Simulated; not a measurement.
# LuN: the band gap up the ladder of functionals

An exercise on one series of results from a longer session: the logs are not shown, and one member is left open.

The runs shown are made with an electronic-structure code. PAW datasets, plane waves. Calculated at 0 K for a non-magnetic cell.

## The structure to begin with

The cell was relaxed beforehand with r2SCAN.

Space group Fm-3m (No. 225), cubic; a = 4.738 Å in the conventional setting, 13.29 Å³ an atom. Around Lu lie 6 N at 2.37 Å; around N lie 6 Lu at 2.37 Å.

The structure in full:

```cif
data_structure
_symmetry_space_group_name_H-M 'Fm-3m'
_symmetry_Int_Tables_number 225
_cell_length_a 4.7378
_cell_length_b 4.7378
_cell_length_c 4.7378
_cell_angle_alpha 90.000
_cell_angle_beta 90.000
_cell_angle_gamma 90.000
_cell_volume 106.35
loop_
_atom_site_label
_atom_site_type_symbol
_atom_site_symmetry_multiplicity
_atom_site_Wyckoff_symbol
_atom_site_fract_x
_atom_site_fract_y
_atom_site_fract_z
_atom_site_occupancy
Lu1 Lu 4 a 0.00000 0.00000 0.00000 1
N1 N 4 b 0.50000 0.00000 0.00000 1
```

Set-up of the first run:

The input, input.yaml:

```yaml
crystal:
  lattice:
    - [0.0, 2.368907504, 2.368907504]
    - [2.368907504, 0.0, 2.368907504]
    - [2.368907504, 2.368907504, 0.0]
  atoms:
    - { symbol: Lu, position: [0.0, 0.0, 0.0] }
    - { symbol: "N", position: [0.5, 0.5, 0.5] }
kpoints:
  mp_grid: { grid: [10, 10, 10] }
  band_path:
    path:
      - [[0.0, 0.0, 0.0], [0.5, 6.452812561415e-35, 0.5], [0.625, 0.25, 0.625]]
      - [[0.375, 0.375, 0.75], [0.0, 0.0, 0.0], [0.5, 0.5, 0.5], [0.5, 0.25, 0.75], [0.5, 6.452812561415e-35, 0.5]]
    npoints: 10
hamiltonian:
  xc: pbe
scf:
  occupations: { method: fermi_dirac, width: 0.02 }
  n_extra_bands: 4
output:
  forces: true
  stress: true
  eigenvalues: true
  write_density: true
  write_potential: true
  elf: true
  volumetric_format: npy
```

Started as:

```bash
> dft run input.yaml --threads 2 --pin off --max-ram 2211MiB --backend cpu --events-out ev --progress --plain --runs-dir out
```

Among the steps run: Band structure with PBE; r2SCAN at the same geometry; Single point with HSE06; Single point with PBE+SOC; Single point with PBE0; LDA; Single point with HSE06+SOC.

One of the session's tables, all rows but one given; the rest of the session is left out.

```
    level  gap (eV)
      PBE     -0.15
   r2SCAN      0.20
    HSE06      0.85
  PBE+SOC     -0.19
      LDA     -0.27
HSE06+SOC         ?
```

**Question.** Estimate the row for HSE06+SOC.

**Answer.** gap (eV): 0.79. In the column «gap (eV)» it lies between r2SCAN (0.20) and HSE06 (0.85).

Meshes: PBE 10×10×10, r2SCAN 10×10×10, HSE06 6×6×6, PBE+SOC 10×10×10, LDA 10×10×10, HSE06+SOC 6×6×6

To keep in mind: Warnings in the runs' records: stress exchange threshold loose, stress scf threshold loose, metallic semilocal start.

Time and hardware: 7 timed runs behind this (inputs of 2 atoms) took 1.1 s to 2.3 min of wall time each (median 6.4 s), on 2 threads of AMD EPYC 7R13 (Zen 3). For example: LDA single point, 1.1 s; PBE band structure, 1.2 s; r2SCAN single point, 2.1 s; PBE0 single point, 34 s; HSE06 single point, 35 s. Each time covers all that its run computed. The hosts were shared, so the times are rough. The program was a development build.
